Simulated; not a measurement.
# GeTe: how the settings move a single-point run

Aim: see which settings change the result for GeTe, by how much, and at what cost.

Program: an electronic-structure code. Level of theory: reference: DFT, LDA, PAW with the program's default frozen-core files, scalar-relativistic. These are calculated values, not measurements.

## Step 1: The system as given

The structure is trigonal, space group R3m (No. 160). Conventional cell: a = 4.132 Å, b = 4.132 Å, c = 10.888 Å, α = 90.00°, β = 90.00°, γ = 120.00°. Ge (site symmetry 3m) has 3 Te at 2.77 Å as nearest neighbours. Te (site symmetry 3m) is surrounded by 3 Ge at 2.77 Å.

Coordinates:

```cif
data_structure
_symmetry_space_group_name_H-M 'R3m:H'
_symmetry_Int_Tables_number 160
_cell_length_a 4.1324
_cell_length_b 4.1324
_cell_length_c 10.8879
_cell_angle_alpha 90.000
_cell_angle_beta 90.000
_cell_angle_gamma 120.000
_cell_volume 161.02
loop_
_atom_site_label
_atom_site_type_symbol
_atom_site_symmetry_multiplicity
_atom_site_Wyckoff_symbol
_atom_site_fract_x
_atom_site_fract_y
_atom_site_fract_z
_atom_site_occupancy
Ge1 Ge 3 a 0.66667 0.33333 0.32556 1
Te1 Te 3 a 0.33333 0.66667 0.19544 1
```

## Step 2: The reference run

File input.yaml:

```yaml
crystal:
  lattice:
    - [2.0661859623, 1.1929130215, 3.6293031249]
    - [-2.0661859623, 1.1929130215, 3.6293031249]
    - [0.0, -2.3858260431, 3.6293031249]
  atoms:
    - { symbol: Ge, position: [0.00777681, 0.00777681, 0.00777681] }
    - { symbol: Te, position: [0.47122319, 0.47122319, 0.47122319] }
kpoints:
  mp_grid: { grid: [9, 9, 9] }
scf:
  occupations: { method: fermi_dirac, width: 0.03 }
hamiltonian:
  xc: lda
  pseudopotentials: { kind: paw }
output:
  forces: true
  stress: true
  eigenvalues: true
  efg: { contact_densities: true }
```

Run with:

```bash
> dft run input.yaml --threads 1 --pin off --max-ram 2048MiB --backend cpu --events-out ev --progress --plain --runs-dir out
```

From the output:

```text
[...]
Basis set: ecut = 420 eV, 1027 PW (Γ)
[...]
k-points: 85 of 729 (time reversal used)
[...]
SCF iter   1: F=—  HF=-11043.072840 eV  |F-HF|=—  |Δ(HF+E_count)|=         —  Δρ=4.72e-3  dr2=5.97e-3  ethr=1.77e-3  ⟨swp⟩=6.1  Hψ=8359  notcnv=0
preconditioner: auto → none  [insulator: Δε(μ)=0.628 eV  Ē_g=9.281 eV  σ=0.030 eV  W_gap=1.00  n_scr=14 (ndim 8)  ℏωp=16.0 eV  f_vac=0.006  D(μ)=0.00/eV (n_scr^D=0)  ε∞_Penn≈4.0]
SCF iter   2: F=—  HF=-11043.069256 eV  |F-HF|=—  |Δ(HF+E_count)|=   3.58e-3  Δρ=2.03e-3  dr2=1.10e-3  ethr=1.99e-5  ⟨swp⟩=2.0  Hψ=3431  notcnv=0
[...]
SCF iter   5: F=—  HF=-11043.068901 eV  |F-HF|=—  |Δ(HF+E_count)|=   6.29e-7  Δρ=2.92e-5  dr2=4.87e-7  ethr=1.07e-8  ⟨swp⟩=2.0  Hψ=2890  notcnv=0
SCF iter   6: F=-11043.068901 eV  HF=-11043.068901 eV  |F-HF|=2.53e-8  |Δ(HF+E_count)|=   1.55e-7  Δρ=6.94e-6  dr2=3.50e-8  ethr=3.33e-10  ⟨swp⟩=6.2  Hψ=7447  notcnv=0
[...]
SCF converged after 6 iterations
Free energy (F): -11043.068901 eV
[...]
E sigma→0 (E₀):  -11043.068901 eV
[...]
Fermi energy:    9.332046 eV
[...]
  P = ⅓ Tr σ = -0.9078 GPa (-9.078 kbar)
[...]
```

It took 6.1 s on 1 thread of Intel Xeon Platinum 8488C (Sapphire Rapids), shared host; peak memory 0.47 GiB.

## Step 3: Variant: lower_state_search full

input.yaml, as its differences from that of step 2:

```diff
@@ -12,2 +12,3 @@
   occupations: { method: fermi_dirac, width: 0.03 }
+  lower_state_search: full
 hamiltonian:
@@ -20 +21,5 @@
   efg: { contact_densities: true }
+  write_density: true
+  write_potential: true
+  elf: true
+  volumetric_format: npy
```

Run with:

```bash
> dft run input.yaml --threads 1 --pin off --max-ram 2048MiB --backend cpu --events-out ev --progress --plain --runs-dir out
```

The program printed:

```text
Te: output.efg is read without spin–orbit coupling, which moves field gradients at and beside such atoms by some per cent and up to a factor of two; PAW files take it under magnetization.noncollinear and magnetization.spin_orbit
the run goes by scf.lower_state_search full: where its kind and settings allow, a search for a lower-energy state can add stability tests and further SCF calculations, which can take many times as long as the SCF (see the manual's entry of the key); standard usually adds fewer, off none
Engine: dft
Pseudopotentials: kind: paw
Pseudopotential: Ge, paw, valence charge 14, recommended cutoff 420 eV (normal)
Pseudopotential: Te, paw, valence charge 16, recommended cutoff 420 eV (normal)
Functional definition: SPW92
  exchange = slater_x
  correlation = pw_c
Crystal: 2 atoms, lattice volume = 53.673 Å³
Basis set: ecut = 420 eV, 1027 PW (Γ)
Bands: 19, of which v1, the nominal top of the filled ones, is band 15 counted from 1 (14 counted from 0)
Symmetry: 6 space group operations
Space group: R3m (ITA 160), of the structure as read, at distance tolerance 3.8e-5 Å
k-points: 85 of 729 (time reversal used)
Non-local potential: Ge, projectors of the file, l = 0: 2, l = 1: 2, l = 2: 3, l = 3: 1
Non-local potential: Te, projectors of the file, l = 0: 2, l = 1: 2, l = 2: 2, l = 3: 2
PAW form: soft (Blöchl's): semilocal exchange-correlation on the pseudo side does not see the compensation charge
PAW frozen core: Ge, regenerated for the run's functional, and the local potential with it (the file was generated under x = pbe(κ = 0.804, μ = 0.2195149727645171), c = pbe(β = 0.06672455060314922))
PAW frozen core: Te, regenerated for the run's functional, and the local potential with it (the file was generated under x = pbe(κ = 0.804, μ = 0.2195149727645171), c = pbe(β = 0.06672455060314922))
PAW one-centre angular grid: Ge, 590 points (default); XC on 64 Gauss nodes
PAW one-centre angular grid: Te, 590 points (default); XC on 64 Gauss nodes
Initial density: superposition of atomic densities (neutral atoms: chi_scale 0, normalization atom), corrected by the library's trained network
Initial wavefunctions: pseudopotential atomic-orbital guess
Functional: x = slater, c = lda
SCF iter   1: F=—  HF=-11043.072840 eV  |F-HF|=—  |Δ(HF+E_count)|=         —  Δρ=4.72e-3  dr2=5.97e-3  ethr=1.77e-3  ⟨swp⟩=6.1  Hψ=8359  notcnv=0
preconditioner: auto → none  [insulator: Δε(μ)=0.628 eV  Ē_g=9.281 eV  σ=0.030 eV  W_gap=1.00  n_scr=14 (ndim 8)  ℏωp=16.0 eV  f_vac=0.006  D(μ)=0.00/eV (n_scr^D=0)  ε∞_Penn≈4.0]
SCF iter   2: F=—  HF=-11043.069256 eV  |F-HF|=—  |Δ(HF+E_count)|=   3.58e-3  Δρ=2.03e-3  dr2=1.10e-3  ethr=1.99e-5  ⟨swp⟩=2.0  Hψ=3431  notcnv=0
SCF iter   3: F=—  HF=-11043.068938 eV  |F-HF|=—  |Δ(HF+E_count)|=   3.18e-4  Δρ=5.09e-4  dr2=1.02e-4  ethr=3.68e-6  ⟨swp⟩=2.1  Hψ=2890  notcnv=0
SCF iter   4: F=—  HF=-11043.068902 eV  |F-HF|=—  |Δ(HF+E_count)|=   3.60e-5  Δρ=9.33e-5  dr2=3.22e-6  ethr=3.41e-7  ⟨swp⟩=2.0  Hψ=2548  notcnv=0
SCF iter   5: F=—  HF=-11043.068901 eV  |F-HF|=—  |Δ(HF+E_count)|=   6.29e-7  Δρ=2.92e-5  dr2=4.87e-7  ethr=1.07e-8  ⟨swp⟩=2.0  Hψ=2890  notcnv=0
SCF iter   6: F=-11043.068901 eV  HF=-11043.068901 eV  |F-HF|=2.53e-8  |Δ(HF+E_count)|=   1.55e-7  Δρ=6.94e-6  dr2=3.50e-8  ethr=3.33e-10  ⟨swp⟩=10.5  Hψ=12064  notcnv=0
SCF 1 converged in 6 iterations: F = -11043.068901 eV  dr2 = 3.50e-8
Symmetry: 1 space group operations
k-points: 365 of 729 (time reversal used)
Initial density: read from a saved state, or passed on in memory by an earlier SCF of this step, an earlier step, the calling program or the single point that the run made first
iter 1 solved again at ethr=1.90e-7 eV; its pass at ethr=3.10e-3 eV (dr2=5.70e-5 eV) is discarded
SCF iter   1: F=—  HF=-11043.068901 eV  |F-HF|=—  |Δ(HF+E_count)|=         —  Δρ=6.82e-6  dr2=3.40e-8  ethr=1.90e-7  ⟨swp⟩=3.7  Hψ=53254  notcnv=0
eigensolver tolerance schedule: the retry pair's looser diagonalisation over-reported the residual by 1675.55 of it (diagonalisation noise at 0.11 of the residual, at the tolerance the schedule requests for it); recorded, not acted on — ethr = c·dr2/N_el stays at c = 1.0e-1
preconditioner: auto → none  [insulator: Δε(μ)=0.630 eV  Ē_g=9.281 eV  σ=0.030 eV  W_gap=1.00  n_scr=14 (ndim 8)  ℏωp=16.0 eV  f_vac=0.004  D(μ)=0.00/eV (n_scr^D=0)  ε∞_Penn≈4.0]
iter 2 did not close the SCF: its close was put off for the readings that it lacked (scf_convergence_deferred on its scf_iter line)
SCF iter   2: F=-11043.068901 eV  HF=-11043.068901 eV  |F-HF|=2.01e-9  |Δ(HF+E_count)|=   6.43e-8  Δρ=3.32e-6  dr2=5.42e-9  ethr=1.13e-10  ⟨swp⟩=3.0  Hψ=14549  notcnv=0
iter 3 did not close the SCF: its close was put off for the readings that it lacked (scf_convergence_deferred on its scf_iter line)
SCF iter   3: F=-11043.068901 eV  HF=-11043.068901 eV  |F-HF|=3.18e-10  |Δ(HF+E_count)|=  1.13e-10  Δρ=9.00e-7  dr2=4.47e-10  ethr=1.81e-11  ⟨swp⟩=2.1  Hψ=9135  notcnv=0
iter 4 did not close the SCF: its close was put off for the readings that it lacked (scf_convergence_deferred on its scf_iter line)
SCF iter   4: F=-11043.068901 eV  HF=-11043.068901 eV  |F-HF|=7.28e-12  |Δ(HF+E_count)|=  7.28e-11  Δρ=3.50e-7  dr2=4.72e-11  ethr=1.49e-12  ⟨swp⟩=2.0  Hψ=10581  notcnv=0
iter 5 did not close the SCF: its close was put off for the readings that it lacked (scf_convergence_deferred on its scf_iter line)
SCF iter   5: F=-11043.068901 eV  HF=-11043.068901 eV  |F-HF|=1.82e-12  |Δ(HF+E_count)|=  5.46e-12  Δρ=5.66e-8  dr2=1.70e-12  ethr=1.00e-12  ⟨swp⟩=1.0  Hψ=6935  notcnv=0
SCF iter   6: F=-11043.068901 eV  HF=-11043.068901 eV  |F-HF|=3.64e-12  |Δ(HF+E_count)|=  1.82e-12  Δρ=1.84e-8  dr2=1.30e-13  ethr=1.00e-12  ⟨swp⟩=1.0  Hψ=15330  notcnv=0
SCF 2 converged in 6 iterations: F = -11043.068901 eV  dr2 = 1.30e-13
an SCF from the run's close, with 5 of the crystal's symmetry operations given up (365 k-points in place of 85), reached no lower state that the run goes on to. This is no proof of a minimum
SCF converged after 6 iterations
Free energy (F): -11043.068901 eV
Harris-Foulkes:  -11043.068901 eV  (|F-HF|=2.53e-8)
Internal energy: -11043.068900 eV  (E = F + TS)
E sigma→0 (E₀):  -11043.068901 eV
Entropy (-TS):   -0.000000 eV (-0.000 meV/atom)
Fermi energy:    9.332046 eV
--- Per-component energies (eV) ---
  E_band       = -399.716228
  E_kinetic    = 292.355333
  E_local      = -3551.609190  (includes V_loc(G=0)·N_el)
  E_nonlocal   = 112.425762
  E_hartree    = 1803.868829
  E_xc         = -199.218191
  E_vxc        = -170.028191  (∫ρ·V_xc dr)
  E_paw        = -6446.508505  (= ΣΔE_a)
  E_vpaw       = -690.601982  (= ΣTr[D̂ρ^β])
  E_aug_tail   = 0.000078  (compensation charges beyond the density's cutoff)
  E_ewald      = -3056.970004
  E_core_change = 2.586987  (= ΣΔE_core)
  E_smearing   = -0.000000  (= −TS)
  E_closure    = 0.000000  (closes the sum)
  Σ components = -11043.068901   (vs F -11043.068901, Δ=0.00e0)
--- Forces (eV/Å), atoms counted from 1 ---
  atom   1  Ge    -0.00000000     0.00000000    -0.24017290
  atom   2  Te     0.00000000    -0.00000000     0.24017998
  max |Σ_I F_I| component: 7.08e-6 eV/Å
--- Stress (GPa, compression-positive) ---
       -0.661764       0.000000      -0.000000
        0.000000      -0.661764       0.000000
        0.000000       0.000000      -1.399733
  P = ⅓ Tr σ = -0.9078 GPa (-9.078 kbar)
--- Band table (eV; the first three rows and the last of 85) ---
  k-point 0: bands = ["-27.7940", "-27.7940", "-27.7774", "-27.7774", "-27.7702", "-15.7333", "-15.7333", "-15.7209", "-15.7209", "-15.7163", "-4.2676", "4.2004", "7.2074", "7.4003", "7.4003", "11.5720", "12.3399", "12.3399", "15.1415"]
  k-point 1: bands = ["-27.7940", "-27.7937", "-27.7774", "-27.7774", "-27.7700", "-15.7336", "-15.7330", "-15.7210", "-15.7210", "-15.7160", "-4.1371", "3.6480", "7.1306", "7.3486", "7.6992", "11.4698", "12.0387", "12.0633", "14.5701"]
  k-point 2: bands = ["-27.7940", "-27.7930", "-27.7775", "-27.7774", "-27.7695", "-15.7345", "-15.7325", "-15.7213", "-15.7212", "-15.7152", "-3.7568", "2.4521", "7.0732", "7.2345", "8.1373", "10.8498", "11.3803", "11.4007", "14.6454"]
  k-point 84: bands = ["-27.7943", "-27.7939", "-27.7764", "-27.7763", "-27.7693", "-15.7353", "-15.7346", "-15.7198", "-15.7196", "-15.7154", "-2.9386", "0.5076", "6.3328", "7.3279", "8.6335", "10.3506", "10.4550", "12.0115", "16.3406"]
```

Wall time 96 s (1 thread of Intel Xeon Platinum 8488C (Sapphire Rapids), shared host); peak memory 0.78 GiB.

The changed input (search for lower states) leaves the energy the same to the digits printed.

## Step 4: Side by side

```tsv
run	ending	energy change	pressure (GPa)	gap (eV)	force (eV/Å)	cycles	time
reference	converged	0	-0.9	0.63	0.24	6	6.1 s
1: lower_state_search full	converged	0.0 meV/atom	-0.9	0.63	0.24	12	96 s
```

Times don't compare one to one where runs were asked for different outputs or read a saved state (see the inputs); cycles may leave out searches for a lower state.

Residual by cycle in the longest SCF loop of each run; runs are numbered as in the table. The quantity is the density residual dr2, in eV.

```tsv
cycle	reference	run 1
1	0.00597	0.00597
2	0.0011	0.0011
3	1.0e-4	1.0e-4
4	3.2e-6	3.2e-6
5	4.9e-7	4.9e-7
6	3.5e-8	3.5e-8
```

What this shows: The changed input (search for lower states) leaves the energy the same to the digits printed. The gap of the reference lacks spin-orbit coupling, though the cell holds Te.
